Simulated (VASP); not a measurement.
Nb2N, 3 atoms in the cell. The structure is trigonal, space group P-3m1 (No. 164). The conventional cell has a = 3.157 Å, b = 3.157 Å, c = 4.857 Å, α = 90.00°, β = 90.00°, γ = 120.00°. Nb (site symmetry 3m) is surrounded by 3 N at 2.18 Å. Around N (site symmetry -3m) lie 6 Nb at 2.18 Å. The cell comes from a database or a generator and needn't be the stable form of this composition.

| Quantity | Value |
| --- | --- |
| Program | VASP 6.6.1 |
| Task | single point |
| Functional | PBE |
| Potentials or basis | VASP PAW PBE potentials, release 64 (Nb_sv, N) |
| Cutoff | 520 eV |
| k mesh | 10 × 10 × 6 |
| Occupations | fermi-dirac, width 0.05 eV |
| Spin | no spin polarisation |
| Further INCAR settings | ALGO = Normal; EDIFF = 1e-07; NBANDS = 22 |

Potentials or basis: VASP PAW PBE potentials, release 64 (Nb_sv, N).

Launch:

```console
$ cat potpaw_PBE.64/Nb_sv/POTCAR potpaw_PBE.64/N/POTCAR > POTCAR
$ mpirun -np 1 vasp_std > vasp.out
```

Hardware: 1 thread of Intel(R) Xeon(R) 6975P-C (Granite Rapids), on a shared host.

How long does it take, and how much memory?

It took 37 s on 1 thread of Intel(R) Xeon(R) 6975P-C (Granite Rapids) (shared host), peak memory 0.17 GiB. Counts: scf iterations 15, k points 72.
